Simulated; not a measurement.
BeSe:

```
Se Be
1.0
     0.00000    2.53500    2.53500
     2.53500    0.00000    2.53500
     2.53500    2.53500    0.00000
Se Be
1 1
Direct
  0.75000 0.75000 0.75000
  0.00000 0.00000 0.00000
```

- Program: an electronic-structure code
- Task: relaxation of cell and atoms
- Functional: PBEsol
- Potentials or basis: all-electron LAPW, scalar-relativistic
- Basis error allowed: 0.001 eV/atom
- k mesh: 9 × 9 × 9
- Occupations: fermi-dirac, width 0.05 eV
- Spin: no spin polarisation

At the start: volume 16.29 Å³/atom.

Task: How do energy, volume and symmetry change on relaxing?

Result: Over 4 steps the energy falls by 5.1 meV/atom and the volume is 16.86 Å³/atom (+3.5 %); space group F-43m (No. 216, to 0.05 Å).

Step by step:
```csv
step,energy change (eV),largest force (eV/Å),volume (Å³)
1,0.0000,0.0000,32.58
2,-0.0096,0.0000,33.45
3,-0.0102,0.0000,33.71
4,-0.0102,0.0000,33.71
```

Final structure:
```
Se Be
1.0
     0.00000    2.56395    2.56395
     2.56395    0.00000    2.56395
     2.56395    2.56395    0.00000
Se Be
1 1
Direct
  0.75000 0.75000 0.75000
  0.00000 0.00000 0.00000
```

Run time: the PBEsol cell relaxation behind this (2 atoms in its input) took 49 s on one thread of AMD EPYC (Zen 3), with a peak memory of 0.28 GiB. The command was `dft run input.yaml --threads 1 --pin off --max-ram 3072MiB --backend cpu --events-out ev --progress --plain --runs-dir out`. The host was shared with other jobs. The program was a development build.
